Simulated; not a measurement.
**SCF settings study, YbZn**

System: YbZn, a measured crystal structure (space group Pm-3m); the cell holds 2 atoms. Source: COD entry 1523386, which need not be the ambient phase.

```
CELL_PARAMETERS angstrom
3.62900 0.00000 0.00000
0.00000 3.62900 0.00000
0.00000 0.00000 3.62900
ATOMIC_POSITIONS crystal
Zn 0.50000 0.50000 0.50000
Yb 0.00000 0.00000 0.00000
```

Atoms are numbered from 1 in the order listed.

All numbers below come from DFT, PBE+U, PAW, plane waves, scalar-relativistic.

```json
{"Hubbard term (Dudarev form)": "U − J = 4.9 eV on Yb f, on Löwdin-orthonormalised all-electron atomic orbitals", "Plane-wave cutoff": "420 eV", "k-point mesh": "9×9×9 (Γ-centred)", "Occupations": "Fermi–Dirac smearing, 0.1 eV", "Valence electrons": "36", "Spin": "collinear, starting moments Yb2 1.00 μB"}
```

The starting density is a sum of atomic densities. β is the mixing step of the charge; the magnetisation has a step of its own, which the program sets unless it is named.

Spin–orbit coupling is left out, so orbital moments of the f shell are missing. The cell's symmetry can hold the f shell in a filling that isn't the lowest. A static U favours moments and orbital order; the result depends on U and need not be the measured state. With one magnetic atom in the cell its copies can only be parallel; orders in a larger cell may lie lower. Only one magnetic start was run, with no search, so the state need not be the lowest. The U is a test value, not one fitted to this metal, and a U on a metal's d shells tends to overstate moments.

The run was started with:
```sh
dft run input.yaml --threads 2 --pin off --max-ram 5120MiB --backend cpu --events-out ev --progress --plain --runs-dir out
```

Machine: 2 threads of Arm Neoverse V1, on a shared host.

One run per row. The search for lower states is off throughout, and rows that name a mixer don't switch to direct minimisation unless they say so. “A, then B” is a new run with the settings A changed by B. Counts include iterations that the program adds to test a close or to solve more bands, and some failed runs stop two short of their limit.

| settings | iteration limit | outcome | wall time (s) | result against the default run |
| --- | --- | --- | --- | --- |
| default SCF settings | default | converged in 17 iterations | 7.9 | reference |
| cutoff in an unknown unit | default | input refused | 0.02 | YAML parse error: error: line 16 column 12: unknown unit factor `ev/atom` [...] |
| Fermi–Dirac smearing, width 0.15 eV | 50 | converged in 17 iterations | 6.7 | free energy shifted by -12.1 meV/atom, zero-width estimate shifted by +0.6 meV/atom, pressure 0.5 GPa against 0.4 |
| cutoff 30 eV | 50 | input refused | 0.13 | inconsistent input (basis.ecutwfc, kpoints): the smallest per-k basis holds n_pw = 16 plane waves (k-point 11, counted from 0 among those solved) but the deck needs at least 19 band(s) per channel, [...] |
| linear mixing, β 0.4, Kerker | 50 | not converged after 50 iterations | 16 | slow |
| linear mixing, β 0.4, Kerker, then preconditioner removed | 50 | not converged after 50 iterations | 84 | cycles |
| linear mixing, β 0.4, Kerker, then iteration limit raised to 200 | 200 | not converged after 200 iterations | 53 | slow |
| linear mixing, β 0.4, Kerker, then mixing history raised to 8 | 50 | converged in 19 iterations | 6.5 | the same free energy |
| linear mixing, β 0.4, Kerker, then a switch to direct minimisation allowed after 20 iterations, with a limit of 50 | 50 | converged in 40 iterations | 23 | the same free energy |
| Fermi–Dirac width 0.01 eV, no switch to direct minimisation | 50 | converged in 17 iterations | 6.9 | free energy shifted by +9.8 meV/atom, zero-width estimate shifted by +0.4 meV/atom |
| Broyden, β 0.1, history 8, no preconditioner | 50 | converged in 23 iterations | 8.4 | the same free energy |
| Broyden, β 0.3, preconditioner Kerker scaled by the density of states | 50 | converged in 18 iterations | 6.5 | the same free energy |
| fixed occupations | 50 | input refused | 0.12 | inconsistent input (scf.occupations.method, magnetization): a σ = 0 step fill (method: fixed, or a smearing width below the step floor) with no hard lock on the total moment puts the same N_el/2 bands in each spin channel, [...] |
| fixed occupations, then Fermi–Dirac smearing of 0.1 eV | 50 | converged in 17 iterations | 6.4 | the same free energy |
| Broyden, β 0.5, preconditioner local Kerker | 50 | converged in 16 iterations | 6.1 | the same free energy |
| linear mixing, β 0.7, Kerker | 50 | not converged after 50 iterations | 77 | cycles |

With the default settings (MSR1 mixing, preconditioner Kerker) the run converges, non-magnetic, no gap on the k-mesh. At the default threshold and band count the same state takes 16 iterations at best (“Broyden, β 0.5, preconditioner local Kerker”) and 40 at worst (“linear mixing, β 0.4, Kerker, then a switch to direct minimisation allowed after 20 iterations, with a limit of 50”). 7 of 16 runs gave no result.
